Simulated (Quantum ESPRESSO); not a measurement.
A calculation with Quantum ESPRESSO 7.5 of ErSi2 (ASE script, structure typed inline):

run.py

```python
import numpy as np
from ase.calculators.espresso import Espresso, EspressoProfile
from ase import Atoms

atoms = Atoms(['Er', 'Si', 'Si'],
              cell=[[4.070070606, 0.0, 0.0], [-2.035035303, 3.52478454, 0.0], [0.0, 0.0, 3.8615268]],
              scaled_positions=[[0.0, 0.0, 0.0], [0.3333333333, 0.6666666667, 0.5], [0.6666666667, 0.3333333333, 0.5]],
              pbc=True)
atoms.set_initial_magnetic_moments([3.0, 0.0, 0.0])

input_data = {
    'control': {'calculation': 'scf', 'prefix': 'pwscf', 'outdir': './tmp', 'tprnfor': True, 'tstress': True, 'disk_io': 'nowf'},
    'system': {'ecutwfc': 55.0, 'ecutrho': 440.0, 'nbnd': 25, 'input_dft': 'pbesol', 'occupations': 'smearing', 'smearing': 'fd', 'degauss': 0.00367493, 'nspin': 2},
    'electrons': {'conv_thr': 6e-10, 'electron_maxstep': 120, 'mixing_beta': 0.3},
}
pseudopotentials = {'Si': 'Si.pbe-n-rrkjus_psl.1.0.0.UPF', 'Er': 'Er.paw.z_22.atompaw.wentzcovitch.v1.2.upf'}
profile = EspressoProfile(command='mpirun -n 2 pw.x -nk 2', pseudo_dir='pseudo')
dft = Espresso(profile=profile, input_data=input_data, pseudopotentials=pseudopotentials, kpts=(8, 8, 7), koffset=(0, 0, 0))
atoms.calc = dft

print(f'energy {atoms.get_potential_energy():.8f} eV')
print('forces (eV/A)')
print(np.round(atoms.get_forces(), 6))
print('stress (eV/A^3, Voigt)')
print(np.round(atoms.get_stress(), 8))
print(f'Fermi level {dft.get_fermi_level():.4f} eV')
```

Potentials or basis: SSSP 1.3 efficiency PBE.

Run with:

```console
$ OMP_NUM_THREADS=1 python run.py
```

The cell comes from a database or a generator and needn't be the stable form of this composition.

**Question.** Write the same calculation in another form: native input, structure typed inline.

**Answer.** As run:

File pw.in:

```
&CONTROL
  calculation = 'scf'
  prefix = 'pwscf'
  outdir = './tmp'
  pseudo_dir = './pseudo'
  tprnfor = .true.
  tstress = .true.
  disk_io = 'low'
/
&SYSTEM
  ibrav = 0
  celldm(1) = 8
  nat = 3
  ntyp = 2
  ecutwfc = 55
  ecutrho = 440
  nbnd = 25
  input_dft = 'pbesol'
  occupations = 'smearing'
  smearing = 'fd'
  degauss = 0.00367493
  nspin = 2
  starting_magnetization(1) = 0.1364
  starting_magnetization(2) = 0
/
&ELECTRONS
  conv_thr = 6d-10
  electron_maxstep = 120
  mixing_beta = 0.3
/
ATOMIC_SPECIES
Er   167.2590 Er.paw.z_22.atompaw.wentzcovitch.v1.2.upf
Si    28.0850 Si.pbe-n-rrkjus_psl.1.0.0.UPF
CELL_PARAMETERS alat
  0.9614148441537   0.0000000000000   0.0000000000000
 -0.4807074220769   0.8326096786144   0.0000000000000
  0.0000000000000   0.0000000000000   0.9121535093628
ATOMIC_POSITIONS crystal
Er     0.0000000000    0.0000000000    0.0000000000
Si     0.3333333333    0.6666666667    0.5000000000
Si     0.6666666667    0.3333333333    0.5000000000
K_POINTS automatic
8 8 7 0 0 0
```

File pp_density.in:

```
&INPUTPP
  prefix = 'pwscf'
  outdir = './tmp'
  filplot = 'density.dat'
  plot_num = 0
/
&PLOT
  nfile = 1
  filepp(1) = 'density.dat'
  iflag = 3
  output_format = 6
  fileout = 'density.cube'
/
```

Contents of pp_potential.in:

```
&INPUTPP
  prefix = 'pwscf'
  outdir = './tmp'
  filplot = 'potential.dat'
  plot_num = 11
/
&PLOT
  nfile = 1
  filepp(1) = 'potential.dat'
  iflag = 3
  output_format = 6
  fileout = 'potential.cube'
/
```

File pp_spin.in:

```
&INPUTPP
  prefix = 'pwscf'
  outdir = './tmp'
  filplot = 'spin.dat'
  plot_num = 6
/
&PLOT
  nfile = 1
  filepp(1) = 'spin.dat'
  iflag = 3
  output_format = 6
  fileout = 'spin.cube'
/
```

Potentials or basis: SSSP 1.3 efficiency PBE.

Run with:

```bash
$ OMP_NUM_THREADS=1 mpirun -n 2 pw.x -nk 2 -in pw.in > pw.out
$ OMP_NUM_THREADS=1 mpirun -n 1 pp.x -in pp_density.in > pp_density.out
$ OMP_NUM_THREADS=1 mpirun -n 1 pp.x -in pp_potential.in > pp_potential.out
$ OMP_NUM_THREADS=1 mpirun -n 1 pp.x -in pp_spin.in > pp_spin.out
```

Both were run:

|  | ASE script, structure typed inline | native input, structure typed inline |
| --- | --- | --- |
| Pressure | -3.3 GPa | -3.3 GPa |
| Band gap on the k mesh | none (metal or under the smearing width) | none (metal or under the smearing width) |
| Net moment | 2.19 μB per cell | 2.19 μB per cell |
| Absolute moment | 2.63 μB per cell | 2.63 μB per cell |
| Site moments | Er +2.40; Si -0.03 μB | Er +2.40; Si -0.03 μB |
| Valence electrons inside the program's atomic spheres | Er 20.02; Si 1.81 | Er 20.02; Si 1.81 |

Keys that steer only the numerical path or the files written may differ.

Caveat: the potentials were made for another functional, which shifts forces and pressure; the magnetic or orbital state may not be the lowest; spin-orbit coupling is left out, which moves the levels of the heavy elements; without U or exact exchange the f levels are misplaced, which can close gaps and shift moments and volumes.

Timing: of two timed runs behind this (PBEsol single point; inputs of 3 atoms), the shorter needed 2.1 min of wall time and the longer 2.3 min, on 2 MPI ranks of AMD EPYC 7R13 (Zen 3). The hosts were shared with other jobs, which can slow a run.
